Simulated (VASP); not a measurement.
TiNCl:

```xyz
6
Lattice="3.2580 0.0000 0.0000 0.0000 3.9370 0.0000 0.0000 0.0000 7.8030" Properties=species:S:1:pos:R:3 pbc="T T T"
Ti    0.0000    1.9685    0.7803
Ti    1.6290    0.0000    7.0227
N     1.6290    1.9685    7.4128
N     0.0000    0.0000    0.3901
Cl    1.6290    1.9685    2.5750
Cl    0.0000    0.0000    5.2280
```

- Program: VASP 6.6.1
- Task: relaxation of cell and atoms
- Functional: PBEsol
- Potentials or basis: VASP PAW PBE potentials, release 64 (Ti_sv, N, Cl)
- Cutoff: 600 eV
- k mesh: 8 × 8 × 4
- Occupations: gaussian, width 0.03 eV
- Spin: no spin polarisation

At the start: pressure -1.5 GPa; volume 16.68 Å³/atom.

Problem. Where does the relaxation end?

Solution. Over 24 steps the energy falls by 4.7 meV/atom and the volume is 17.35 Å³/atom (+4.0 %); space group Pmmn (No. 59, to 0.05 Å).

The path:
```tsv
step	energy change (eV)	largest force (eV/Å)	pressure (GPa)	volume (Å³)
1	0.0000	0.6407	-1.52	100.09
2	-0.0016	0.5030	2.42	97.81
3	-0.0197	0.0669	0.42	98.91
4	-0.0210	0.0766	-0.06	99.38
5	-0.0210	0.0751	-0.08	99.38
6	-0.0215	0.0541	0.06	99.41
7	-0.0215	0.0439	0.11	99.43
8	-0.0220	0.0393	0.10	99.56
9	-0.0230	0.0508	-0.04	99.96
10	-0.0241	0.1253	-0.25	100.74
11	-0.0244	0.1130	-0.21	100.79
12	-0.0252	0.0736	-0.09	100.92
13	-0.0260	0.0521	0.18	101.17
14	-0.0260	0.0527	0.26	101.26
15	-0.0263	0.0526	0.21	101.46
16	-0.0269	0.0550	0.08	102.08
17	-0.0272	0.0890	-0.15	103.33
18	-0.0277	0.0496	-0.07	103.64
19	-0.0278	0.0219	-0.02	103.94
20	-0.0279	0.0164	0.01	104.00
21	-0.0280	0.0068	0.09	104.16
22	-0.0280	0.0078	0.05	104.13
23	-0.0280	0.0113	0.02	104.06
24	-0.0280	0.0081	0.05	104.11
```

Final structure:
```
Ti N Cl
1.0
     3.23275    0.00000    0.00000
     0.00000    3.92622    0.00000
     0.00000    0.00000    8.20214
Ti N Cl
2 2 2
Direct
  0.00000 0.50000 0.09278
  0.50000 0.00000 0.90722
  0.50000 0.50000 0.95270
  0.00000 0.00000 0.04730
  0.50000 0.50000 0.31483
  0.00000 0.00000 0.68517
```

Caveat: the PAW data sets were made with another functional, which shifts forces and pressure a little; this functional lacks dispersion, which binds the layers, so the pressure and a relaxed spacing across them are unreliable.

Run time: the PBEsol cell relaxation behind this (6 atoms in its input) took 14 min on 2 MPI ranks of Intel Xeon 6975P-C (Granite Rapids). Launch command: `mpirun -np 2 vasp_std > vasp.out`. The host was shared with other jobs.
